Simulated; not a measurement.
A plane-wave DFT run (scalar-relativistic PAW potentials unless the input names others): input and command.

```yaml
crystal:
  lattice:
    - [3.2973964272, 0.0, 0.0]
    - [-1.6486982136, 2.7196467355, 0.0]
    - [0.0, 0.0, 31.867021387]
  atoms:
    - { symbol: S, position: [0.6635085904, 0.3270171807, 0.454557698] }
    - { symbol: V, position: [0.0, 0.0, 0.5] }
    - { symbol: S, position: [0.3364914096, 0.6729828193, 0.545442302] }
  periodic: [true, true, false]
basis:
  ecutwfc: 420
kpoints:
  mp_grid: { grid: [15, 15, 1] }
hamiltonian:
  xc: pbe
  dispersion: d3bj
scf:
  occupations: { method: fermi_dirac, width: 0.025 }
output:
  forces: true
  eigenvalues: true
  stress: true
```

```bash
dft run input.yaml --threads 2 --pin off --max-ram 6144MiB --backend cpu --events-out ev --progress --plain --runs-dir out
```

Abridged log:
```
Basis set: ecut = 420 eV, 5647 PW (Γ), exchange–correlation on 48×48×432 points (8 copies of the dense FFT grid, shifted against one another)
Bands: 17, of which v1, the nominal top of the filled ones, is band 13 counted from 1 (12 counted from 0)
Symmetry: 4 space group operations
k-points: 64 of 225
SCF iter   1: F=—  HF=-4719.960042 eV  |F-HF|=—  |Δ(HF+E_count)|=         —  Δρ=1.96e-3  dr2=7.10e-3  ethr=1.77e-3  ⟨swp⟩=14.2  Hψ=10164  notcnv=0
SCF iter   2: F=—  HF=-4719.960888 eV  |F-HF|=—  |Δ(HF+E_count)|=   8.46e-4  Δρ=1.04e-3  dr2=3.65e-3  ethr=2.84e-5  ⟨swp⟩=4.1  Hψ=3682  notcnv=0
SCF iter   3: F=—  HF=-4719.959949 eV  |F-HF|=—  |Δ(HF+E_count)|=   9.39e-4  Δρ=4.36e-4  dr2=5.94e-4  ethr=1.46e-5  ⟨swp⟩=3.0  Hψ=2358  notcnv=0
SCF iter   4: F=—  HF=-4719.959918 eV  |F-HF|=—  |Δ(HF+E_count)|=   3.12e-5  Δρ=1.66e-4  dr2=8.41e-5  ethr=2.38e-6  ⟨swp⟩=2.3  Hψ=1680  notcnv=0
SCF iter   5: F=—  HF=-4719.959979 eV  |F-HF|=—  |Δ(HF+E_count)|=   6.07e-5  Δρ=3.64e-5  dr2=5.58e-6  ethr=3.36e-7  ⟨swp⟩=2.7  Hψ=1930  notcnv=0
SCF iter   6: F=—  HF=-4719.959982 eV  |F-HF|=—  |Δ(HF+E_count)|=   3.62e-6  Δρ=8.77e-6  dr2=3.55e-7  ethr=2.23e-8  ⟨swp⟩=2.3  Hψ=1783  notcnv=0
SCF iter   7: F=-4719.959984 eV  HF=-4719.959984 eV  |F-HF|=1.69e-8  |Δ(HF+E_count)|=   1.48e-6  Δρ=3.07e-6  dr2=3.28e-8  ethr=4.00e-10  ⟨swp⟩=9.9  Hψ=6715  notcnv=0
SCF 1 converged in 7 iterations: F = -4719.959984 eV  dr2 = 3.28e-8
SCF converged after 7 iterations
Free energy (F): -4719.959984 eV
Harris-Foulkes:  -4719.959984 eV  (|F-HF|=1.69e-8)
Internal energy: -4719.951456 eV  (E = F + TS)
E sigma→0 (E₀):  -4719.955720 eV
Entropy (-TS):   -0.008528 eV (-2.843 meV/atom)
Fermi energy:    -5.503308 eV
  E_disp       = -0.865894  (pairwise vdW)
--- Forces (eV/Å), atoms counted from 1 ---
  atom   1  S      0.00000000     0.00872736    -0.00082474
  atom   2  V      0.00000000     0.00000000     0.00000000
  atom   3  S      0.00000000    -0.00872736     0.00082474
--- 2D stress c σ (N/m, compression-positive) ---
       -4.247956       0.000000       0.000000
        0.000000      -0.717364       0.000000
        0.000000       0.000000       0.000000
  P = ½ c Tr σ = -2.4827 N/m
```

Apart from outputs, empty bands and the relaxation, which only the reference makes, the input differs from a reference run on usual settings in scf.occupations.method: "gaussian" → "fermi_dirac"; scf.occupations.width: 0.1 → 0.025. The reference, at the same geometry, ended its own course with largest force 0.000 eV/Å, no gap on the mesh. This run converged in 7 SCF iterations with an energy at zero smearing 0.42 meV/atom above the reference's, largest force 0.009 eV/Å, no gap on the mesh.

Cost: of two timed runs behind this (inputs of 3 atoms), the shorter took 8.8 s of wall time and the longer 37 s, on 2 threads (processor not recorded). For example: PBE+D3(BJ) relaxation, 37 s. The program was a development build.
